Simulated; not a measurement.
**AlAs with indium replacing Al: Gradients around a point defect**

Defect: indium replacing Al, neutral cell, 54 atoms; a supercell of AlAs (zinc blende type, F-43m) built from a structure deposited in the COD, with all atoms left at the host's positions.

```cif
data_Al26InAs27
_symmetry_space_group_name_H-M 'F-43m'
_symmetry_Int_Tables_number 216
_cell_length_a 16.9824
_cell_length_b 16.9824
_cell_length_c 16.9824
_cell_angle_alpha 90.000
_cell_angle_beta 90.000
_cell_angle_gamma 90.000
loop_
_atom_site_label
_atom_site_type_symbol
_atom_site_symmetry_multiplicity
_atom_site_Wyckoff_symbol
_atom_site_fract_x
_atom_site_fract_y
_atom_site_fract_z
In In 4 a 0.0000 0.0000 0.0000
Al2 Al 48 h 0.1667 0.0000 0.1667
Al5 Al 16 e 0.3333 0.8333 0.1667
Al9 Al 16 e 0.6667 0.6667 0.3333
Al15 Al 24 f 0.5000 0.6667 0.5000
As28 As 16 e 0.0833 0.9167 0.0833
As29 As 24 g 0.2500 0.9167 0.2500
As33 As 48 h 0.5833 0.7500 0.4167
As41 As 16 e 0.4167 0.5833 0.4167
As54 As 4 c 0.7500 0.2500 0.7500
```

One atom of each set is listed; the run and its k-mesh use a cell of 54 atoms with edges of 12.01, 12.01, 12.01 Å.

Method: Kohn–Sham DFT, PBE, plane waves and PAW, scalar-relativistic, 420 eV cutoff, Γ-centred 2×2×2 k-points, Fermi–Dirac smearing 0.01 eV.

V_zz is the principal component of the electric field gradient with the largest magnitude, η = (V_xx − V_yy)/V_zz and C_Q = eQV_zz/h.

Moments used: Q(115In) = 772.0 mb; Q(75As) = 311.0 mb; Q(27Al) = 146.6 mb.

Question: What gradients do the nuclei at and around the defect feel?

Answer: The run is not spin-polarised.

```csv
site,atoms alike,distance (Å),to the next image (Å),V_zz (10²¹ V/m²),η,C_Q (MHz)
In,1,0.00,12.01,0.00,–,0
As28,4,2.45,10.11,1.02,0.00,7.67
Al2,12,4.00,8.01,0.022,0.79,0.078
As33,12,4.69,8.37,0.13,0.58,0.958
Al15,6,5.66,8.95,0.006,0.50,0.023
As29,6,6.17,6.17,-0.17,0.16,-1.25
Al5,4,6.93,6.93,0.010,0.00,0.035
As54,1,7.35,7.35,0.00,–,0
```

The nearest sites are listed, then the nearest (where missing) and the farthest of each element: 8 of 10 sites, with |V_zz| up to 0.052 on the others.

In the pure host every site is cubic and has no gradient, so all of these come from the defect and its images; values under about 0.05 can also be numerical noise.

The impurity has 4 As at 2.45 Å.

The defect repeats with the cell of 54 atoms, so it feels its images. As29, Al5 and As54 lie about as near to a second image as to the first, so V_zz and η there (zeros too) aren't those beside a lone defect. Without spin–orbit coupling (the program notes it for In) the gradients can shift by some per cent, and by up to a factor of two, as the program warns. The neighbours have not yet relaxed around the defect (largest force 1.8 eV/Å), and relaxing can change the values around it severalfold.

A run of the calculation behind this (54 atoms in its input) took 39 s on 4 threads of Arm Neoverse V2, with a peak memory of 5 GiB. The command was `dft run input.yaml --threads 4 --pin off --max-ram 8192MiB --backend cpu --events-out ev --progress --plain --runs-dir out`. The machine was shared with other jobs. The program was a development build.
